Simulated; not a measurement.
**GaAs under changes of volume**

One of the cells (19.890 Å³/atom); the others are scaled copies at fixed shape and fractional positions:

```
CELL_PARAMETERS angstrom
2.67506 0.00000 0.00000
0.00000 5.26948 0.00000
0.00000 0.00000 2.82210
ATOMIC_POSITIONS crystal
As 0.00000 0.00000 0.00061
Ga 0.00000 0.50000 0.64939
```

Measurements of this composition are mostly on another form, of space group No. 216.

| Item | Value |
| --- | --- |
| Program | unnamed code |
| Functional | LDA |
| Potentials or basis | built-in PAW |
| Cutoff | 420 eV (not typed: the program's choice for these potentials) |
| k mesh | 10 × 5 × 9 |
| Occupations | fermi-dirac, width 0.05 eV |
| Spin | no spin polarisation |

| volume (Å³/atom) | energy over the lowest point (meV/atom) | pressure (GPa) | largest force (eV/Å) |
| --- | --- | --- | --- |
| 18.697 | 0.00 | -1.5 | 0.075 |
| 19.095 | 5.45 | -2.9 | 0.084 |
| 19.493 | 14.14 | -4.1 | 0.092 |
| 19.890 | 25.73 | -5.2 | 0.099 |
| 20.288 | 39.92 | -6.2 | 0.105 |
| 20.686 | 56.42 | -7.1 | 0.110 |
| 21.084 | ? | ? | ? |

**Question.** What does the run at 21.084 Å³/atom give?

**Answer.** Energy over the lowest point 74.97 meV/atom; pressure -7.9 GPa; largest force 0.115 eV/Å.

Worked out: A Birch-Murnaghan fit of order 3 (a polynomial in V^(-2/3)) to the other rows has its minimum at 18.32 Å³/atom, just outside them, with B0 = V·E''(V) = 76 GPa and B' = 4.3 at fixed shape and positions, which overstates the stiffness. It gives 74.98 meV/atom at 21.084 Å³/atom, against the run's 74.97, and -dE/dV = -7.9 GPa, against -7.9.

Energies are extrapolated to zero smearing.

Caveats: the PAW data sets come from PBE, with cores solved anew for the run's functional, which leaves a small shift of forces and pressure.

Time and hardware: 7 timed runs behind this (LDA single point; inputs of 2 atoms) took 2.2 to 3.4 s of wall time each (median 2.6 s), on 2 threads of Intel Xeon Platinum 8488C (Sapphire Rapids). Launch command: `dft run input.yaml --threads 2 --pin off --max-ram 5632MiB --backend cpu --events-out ev --progress --plain --runs-dir out`. The hosts were shared, so the times are rough. The program was a development build.
